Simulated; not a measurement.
**Settings compared: Cs2NaYCl6**

Input:

```yaml
crystal:
  lattice:
    - [0.0, 5.379347, 5.379347]
    - [5.379347, 0.0, 5.379347]
    - [5.379347, 5.379347, 0.0]
  atoms:
    - { symbol: Cs, position: [0.25, 0.25, 0.25] }
    - { symbol: Cs, position: [0.75, 0.75, 0.75] }
    - { symbol: "Y", position: [0.0, 0.0, 0.0] }
    - { symbol: Cl, position: [0.7561, 0.2439, 0.2439] }
    - { symbol: Cl, position: [0.2439, 0.7561, 0.2439] }
    - { symbol: Cl, position: [0.2439, 0.7561, 0.7561] }
    - { symbol: Cl, position: [0.7561, 0.2439, 0.7561] }
    - { symbol: Cl, position: [0.2439, 0.2439, 0.7561] }
    - { symbol: Cl, position: [0.7561, 0.7561, 0.2439] }
    - { symbol: Na, position: [0.5, 0.5, 0.5] }
  symmetry: { tolerance: 0.0003 }
kpoints:
  mp_grid: { grid: [3, 3, 3], shift: [0, 0, 0] }
magnetization:
  spin_polarized: false
scf:
  occupations: { method: fermi_dirac, width: 0.0109 }
hamiltonian:
  pseudopotentials: { kind: paw }
  xc: pbe
basis:
  ecutwfc: 420
output:
  forces: true
  stress: true
  eigenvalues: true
```

Run with:

```bash
dft run input.yaml --threads 1 --pin off --max-ram 2560MiB --backend cpu --events-out ev --progress --plain --runs-dir out
```

Origin of the cell: a database entry, scaled a little.

Output of this run (shortened):

```
Pseudopotentials: kind: paw
Pseudopotential: Cs, paw, valence charge 9, recommended cutoff 420 eV (normal), Cs.paw
Pseudopotential: Y, paw, valence charge 11, recommended cutoff 420 eV (normal), Y.paw
Pseudopotential: Cl, paw, valence charge 7, recommended cutoff 420 eV (normal), Cl.paw
Pseudopotential: Na, paw, valence charge 9, recommended cutoff 420 eV (normal), Na.paw
Functional definition: PBE
  exchange = pbe_x(kappa = kappa, mu = beta*pi^2/3)
  correlation = pbe_c(beta = beta)
Crystal: 10 atoms, lattice volume = 311.328 Å³
Basis set: ecut = 420 eV, 6081 PW (Γ), exchange–correlation on 108×108×108 points (8 copies of the dense FFT grid, shifted against one another)
Bands: 50, of which v1, the nominal top of the filled ones, is band 40 counted from 1 (39 counted from 0)
Symmetry: 48 space group operations
[… 10 lines left out …]
Initial density: superposition of atomic densities (neutral atoms: chi_scale 0, normalization atom), corrected by the library's trained network
Functional: x = pbe(κ = 0.804, μ = 0.219515), c = pbe(β = 0.066725)
SCF iter   1: F=—  HF=-23175.203021 eV  Δρ=1.97e-4  dr2=3.84e-5
SCF iter   2: F=—  HF=-23175.202861 eV  Δρ=1.19e-4  dr2=2.17e-5  defer=23
SCF iter   3: F=—  HF=-23175.202904 eV  Δρ=4.67e-5  dr2=3.12e-6  defer=15
SCF iter   4: F=—  HF=-23175.202922 eV  Δρ=1.08e-5  dr2=4.98e-7  defer=15
SCF iter   5: F=-23175.202922 eV  HF=-23175.202922 eV  Δρ=3.59e-6  dr2=4.52e-8  defer=15
SCF iter   6: F=-23175.202922 eV  HF=-23175.202922 eV  Δρ=6.39e-7  dr2=1.20e-9
SCF 1 converged in 6 iterations: F = -23175.202922 eV  dr2 = 1.20e-9
SCF converged after 6 iterations
Free energy (F): -23175.202922 eV
Harris-Foulkes:  -23175.202922 eV  (|F-HF|=5.35e-10)
Internal energy: -23175.202922 eV  (E = F + TS)
E sigma→0 (E₀):  -23175.202922 eV
Fermi energy:    4.562239 eV
--- Per-component energies (eV) ---
  E_band       = -599.655475
  E_kinetic    = 1680.845532
  E_local      = -4362.677746  (includes V_loc(G=0)·N_el)
  E_nonlocal   = 395.442687
  E_hartree    = 1521.169695
  E_xc         = -1208.249150
  E_vxc        = -1239.929549  (∫ρ·V_xc dr)
  E_paw        = -17177.769280  (= ΣΔE_a)
  E_vpaw       = -115.676754  (= ΣTr[D̂ρ^β])
  E_aug_tail   = 0.000524  (compensation charges beyond the density's cutoff)
  E_ewald      = -4023.965184
  E_smearing   = -0.000000  (= −TS)
  Σ components = -23175.202922   (vs F -23175.202922, Δ=0.00e0)
--- Forces (eV/Å), atoms counted from 1 ---
  atom   1  Cs     0.000000    -0.000000    -0.000000
  atom   2  Cs     0.000000    -0.000000     0.000000
  atom   3  Y     -0.000000    -0.000000    -0.000000
  atom   4  Cl     0.029013     0.000000     0.000000
  atom   5  Cl    -0.000000     0.029013    -0.000000
  atom   6  Cl    -0.029013     0.000000    -0.000000
  atom   7  Cl    -0.000000    -0.029013    -0.000000
  atom   8  Cl    -0.000000     0.000000     0.029013
  atom   9  Cl    -0.000000     0.000000    -0.029013
  atom  10  Na     0.000000    -0.000000    -0.000000
  max |Σ_I F_I| component: 2.14e-17 eV/Å
--- Stress (GPa, compression-positive) ---
        0.855778       0.000000       0.000000
        0.000000       0.855778       0.000000
       -0.000000       0.000000       0.855778
  P = ⅓ Tr σ = 0.8558 GPa (8.558 kbar)
```

The same input was run again with these changes:

1. `scf.mixing.preconditioner` default → kerker_dos; `basis.ecutwfc` 420 → "25.7 Ry"
2. `hamiltonian.dispersion` default → d3bjatm; `scf.mixing.preconditioner` default → kerker; `basis.ecutwfc` 420 → "58.8 Ry"
3. `hamiltonian.pseudopotentials` { kind: paw } → { kind: paw, source: jth }
4. `kpoints.mp_grid.kspacing` default → 0.3; `scf.max_iter` default → 80

| run | end | SCF iterations | P (GPa) | max force component (eV/Å) | gap on mesh (eV) | moment (μB) | ΔE(σ→0) (meV/atom) |
| --- | --- | --- | --- | --- | --- | --- | --- |
| base | converged | 6 | 0.86 | 0.029 | 5.11 | – | 0 |
| 1 | converged | 6 | 0.85 | 0.029 | 5.11 | – | 1.00 |
| 2 | converged | 6 | -0.06 | 0.029 | 5.11 | – | – |
| 3 | converged | 9 | 0.91 | 0.017 | 5.12 | – | – |
| 4 | input refused | 0 | – | – | – | – | – |

Energies are compared only where functional, datasets, charge and starting cell are the same.

Run 1: the cutoff lies below the datasets' advice.
Run 3: the cutoff lies below the datasets' advice.

The base run ran for 3.6 s on 1 thread of Intel(R) Xeon(R) Platinum 8488C (Sapphire Rapids), on a shared host, peak memory 0.69 GiB, from the program's own first density.
